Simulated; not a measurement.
# AgRh (P-6m2): further runs

Runs on AgRh. Level: PBEsol. Tasks: single point.

Program: an electronic-structure code. These are calculated values, not measurements. Logs are shortened: lines on timing, memory, paths and dates and some standing lists are left out, and cuts for length are marked.

### Step 1. The structure

The structure is hexagonal, space group P-6m2 (No. 187). Conventional cell: a = 2.778 Å, b = 2.778 Å, c = 4.809 Å, α = 90.00°, β = 90.00°, γ = 120.00°. Ag (site symmetry -6m2) has 6 Ag at 2.78 Å and 6 Rh at 2.89 Å as nearest neighbours. Rh (site symmetry -6m2) is surrounded by 6 Rh at 2.78 Å and 6 Ag at 2.89 Å.

The cell comes from a database or a generator and needn't be the stable form of this composition.

### Step 2. Single point, PBEsol, 16.06 Å³/atom

input.yaml reads:

```yaml
crystal:
  lattice:
    - [2.7775881998, -0.055551764, 0.0]
    - [-1.4369033387, 2.4332378243, 0.0]
    - [0.0, 0.0, 4.808602]
  atoms:
    - { symbol: Ag, position: [0.0, 0.0, 0.5] }
    - { symbol: Rh, position: [0.6666666667, 0.3333333333, 0.0] }
hamiltonian:
  xc: pbesol
  pseudopotentials: { kind: paw }
kpoints:
  mp_grid: { grid: [9, 9, 5] }
scf:
  occupations: { method: fermi_dirac, width: 0.05 }
output:
  forces: true
  stress: true
  eigenvalues: true
```

Potentials or basis: built-in PAW.

Launch:

```console
dft run input.yaml --threads 2 --pin off --max-ram 5632MiB --backend cpu --events-out ev --progress --plain --runs-dir out
```

Log:

```text
Warning: RAYON_NUM_THREADS=2 ignored (pool sized by the plan → 2); use --threads N
Engine: dft, aarch64-unknown-linux-gnu
Pseudopotentials: kind: paw
Pseudopotential: Ag, paw, valence charge 19, recommended cutoff 420 eV (normal), Ag.paw
Pseudopotential: Rh, paw, valence charge 17, recommended cutoff 420 eV (normal), Rh.paw
Functional definition: PBEsol
  exchange = pbesol_x
  correlation = pbesol_c
Crystal: 2 atoms, lattice volume = 32.115 Å³
Basis set: ecut = 420 eV, 635 PW (Γ), exchange–correlation on 40×40×72 points (8 copies of the dense FFT grid, shifted against one another)
Bands: 22, of which v1, the nominal top of the filled ones, is band 18 counted from 1 (17 counted from 0)
Symmetry: 2 space group operations
Space group: Pm (ITA 6), of the structure as read, at distance tolerance 3.2e-5 Å
k-points: 123 of 405 (time reversal used)
Non-local potential: Ag, projectors of the file, l = 0: 3, l = 1: 2, l = 2: 2, l = 3: 1
Non-local potential: Rh, projectors of the file, l = 0: 3, l = 1: 2, l = 2: 2, l = 3: 1
PAW form: soft (Blöchl's): semilocal exchange-correlation on the pseudo side does not see the compensation charge
PAW frozen core: Ag, regenerated for the run's functional, and the local potential with it (the file was generated under x = pbe(κ = 0.804, μ = 0.2195149727645171), c = pbe(β = 0.06672455060314922))
PAW frozen core: Rh, regenerated for the run's functional, and the local potential with it (the file was generated under x = pbe(κ = 0.804, μ = 0.2195149727645171), c = pbe(β = 0.06672455060314922))
PAW one-centre angular grid: Ag, 590 points (default); XC on 64 Gauss nodes
PAW one-centre angular grid: Rh, 590 points (default); XC on 64 Gauss nodes
Initial density: superposition of atomic densities (neutral atoms: chi_scale 0, normalization atom), corrected by the library's trained network
Initial wavefunctions: pseudopotential atomic-orbital guess
Functional: x = pbesol(κ = 0.804, μ = 0.12345679012345678), c = pbesol(β = 0.046)
SCF iter   1: F=—  HF=-13860.369640 eV  |F-HF|=—  |Δ(HF+E_count)|=         —  Δρ=1.18e-2  dr2=5.10e-2  ethr=1.77e-3  ⟨swp⟩=5.2  Hψ=10399  notcnv=0
preconditioner: auto → Kerker (q_TF=auto, 2.781 Å⁻¹)  [metal: Δε(μ)=0.007 eV  Ē_g=9.003 eV  σ=0.050 eV  W_gap=0.03  n_scr=10 (ndim 8)  ℏωp=29.3 eV  f_vac=0.000  D(μ)=3.03/eV (n_scr^D=36)]
SCF iter   2: F=—  HF=-13860.360708 eV  |F-HF|=—  |Δ(HF+E_count)|=   8.93e-3  Δρ=3.84e-3  dr2=6.45e-3  ethr=1.42e-4  ⟨swp⟩=2.0  Hψ=4117  notcnv=0
SCF iter   3: F=—  HF=-13860.358945 eV  |F-HF|=—  |Δ(HF+E_count)|=   1.76e-3  Δρ=1.69e-3  dr2=1.49e-3  ethr=1.79e-5  ⟨swp⟩=2.0  Hψ=3735  notcnv=0
SCF iter   4: F=—  HF=-13860.358581 eV  |F-HF|=—  |Δ(HF+E_count)|=   3.64e-4  Δρ=6.84e-4  dr2=2.10e-4  ethr=4.15e-6  ⟨swp⟩=1.0  Hψ=2707  notcnv=0
SCF iter   5: F=—  HF=-13860.358516 eV  |F-HF|=—  |Δ(HF+E_count)|=   6.54e-5  Δρ=3.40e-4  dr2=5.84e-5  ethr=5.85e-7  ⟨swp⟩=2.1  Hψ=3850  notcnv=0
SCF iter   6: F=—  HF=-13860.358504 eV  |F-HF|=—  |Δ(HF+E_count)|=   1.15e-5  Δρ=1.08e-4  dr2=3.79e-6  ethr=1.62e-7  ⟨swp⟩=1.0  Hψ=2712  notcnv=0
SCF iter   7: F=—  HF=-13860.358504 eV  |F-HF|=—  |Δ(HF+E_count)|=   7.96e-7  Δρ=2.86e-5  dr2=1.73e-7  ethr=1.05e-8  ⟨swp⟩=2.4  Hψ=4660  notcnv=0
SCF iter   8: F=-13860.358504 eV  HF=-13860.358504 eV  |F-HF|=5.43e-9  |Δ(HF+E_count)|=   2.34e-8  Δρ=9.41e-6  dr2=1.32e-8  ethr=2.78e-10  ⟨swp⟩=4.2  Hψ=9022  notcnv=0
SCF 1 converged in 8 iterations: F = -13860.358504 eV  dr2 = 1.32e-8
SCF converged after 8 iterations
Free energy (F): -13860.358504 eV
Harris-Foulkes:  -13860.358504 eV  (|F-HF|=5.43e-9)
Internal energy: -13860.329127 eV  (E = F + TS)
E sigma→0 (E₀):  -13860.343815 eV
Entropy (-TS):   -0.029376 eV (-14.688 meV/atom)
Fermi energy:    17.943803 eV
--- Per-component energies (eV) ---
  E_band       = -359.016661
  E_kinetic    = 1098.084025
  E_local      = -3885.711178  (includes V_loc(G=0)·N_el)
  E_nonlocal   = 440.714782
  E_hartree    = 1590.783497
  E_xc         = -402.726717
  E_vxc        = -510.240482  (∫ρ·V_xc dr)
  E_paw        = -7358.800355  (= ΣΔE_a)
  E_vpaw       = -683.428663  (= ΣTr[D̂ρ^β])
  E_aug_tail   = 0.001154  (compensation charges beyond the density's cutoff)
  E_ewald      = -5343.273273
  E_core_change = 0.598939  (= ΣΔE_core)
  E_smearing   = -0.029376  (= −TS)
  E_closure    = 0.000000  (closes the sum)
  Σ components = -13860.358504   (vs F -13860.358504, Δ=0.00e0)
--- Forces (eV/Å), atoms counted from 1 ---
  atom   1  Ag    -0.03561228    -0.00240367    -0.00000000
  atom   2  Rh     0.03561239     0.00240322    -0.00000000
  max |Σ_I F_I| component: 4.52e-7 eV/Å
--- Stress (GPa, compression-positive) ---
      -10.437435       2.795594      -0.000000
        2.795598     -10.356375      -0.000000
       -0.000000      -0.000000      -9.964349
  P = ⅓ Tr σ = -10.2527 GPa (-102.527 kbar)
--- Band table (eV; the first three rows and the last of 123) ---
  k-point 0: bands = ["-73.4851", "-59.9552", "-36.9689", "-36.8907", "-36.8893", "-27.7684", "-27.7400", "-27.6282", "10.6669", "12.1751", "13.5118", "13.9323", "14.6519", "14.8622", "14.9455", "15.7449", "16.2976", "17.9907", "18.0238", "18.0822", "23.2138", "34.2896"]
  k-point 1: bands = ["-73.4851", "-59.9552", "-36.9685", "-36.8907", "-36.8893", "-27.7684", "-27.7401", "-27.6293", "10.9423", "12.2395", "13.4991", "13.9189", "14.5258", "14.8073", "14.9241", "15.8366", "16.3546", "16.8822", "17.9850", "18.0699", "24.9106", "33.4947"]
  k-point 2: bands = ["-73.4851", "-59.9552", "-36.9679", "-36.8907", "-36.8892", "-27.7684", "-27.7401", "-27.6310", "11.5113", "12.4766", "13.4801", "13.8990", "14.0291", "14.7274", "14.8855", "15.5846", "15.9863", "16.4559", "17.9632", "18.0461", "28.0970", "31.5120"]
  k-point 122: bands = ["-73.4645", "-59.9053", "-37.0707", "-36.9537", "-36.9438", "-28.1299", "-27.8695", "-27.5754", "12.4160", "12.6510", "13.4552", "14.2343", "14.4392", "14.8573", "16.0381", "17.0655", "17.2182", "17.8090", "19.2676", "20.5339", "26.7153", "28.3542"]
```

Run time: 3.3 s. Hardware: 2 threads of Arm Neoverse V2, shared host; peak memory 0.38 GiB.

Results:

```yaml
Free_energy: -13860.3585 eV
Pressure: -10.3 GPa
Largest_force: 0.036 eV/Å
Band_gap_on_the_k_mesh: none (metal or under the smearing width)
```

Caveat: the PAW data sets come from PBE, with cores solved anew for the run's functional, which leaves a small shift of forces and pressure.

### Step 3. Single point, PBEsol, 16.06 Å³/atom

input.yaml, as its differences from that of step 2:

```diff
@@ -2,4 +2,4 @@
   lattice:
-    - [2.7775881998, -0.055551764, 0.0]
-    - [-1.4369033387, 2.4332378243, 0.0]
+    - [2.7775881998, -0.027775882, 0.0]
+    - [-1.4128487193, 2.4193498833, 0.0]
     - [0.0, 0.0, 4.808602]
@@ -19 +19,5 @@
   eigenvalues: true
+  write_density: true
+  write_potential: true
+  elf: true
+  volumetric_format: npy
```

Potentials or basis: built-in PAW.

Launch:

```console
dft run input.yaml --threads 2 --pin off --max-ram 5632MiB --backend cpu --events-out ev --progress --plain --runs-dir out
```

Run time: 4.6 s. Hardware: 2 threads of Arm Neoverse V2, shared host; peak memory 0.39 GiB.

Results (log left out):

| Quantity | Value |
| --- | --- |
| Free energy | -13860.3663 eV |
| Pressure | -10.4 GPa |
| Largest force | 0.018 eV/Å |
| Band gap on the k mesh | none (metal or under the smearing width) |

Caveat: the PAW data sets come from PBE, with cores solved anew for the run's functional, which leaves a small shift of forces and pressure.
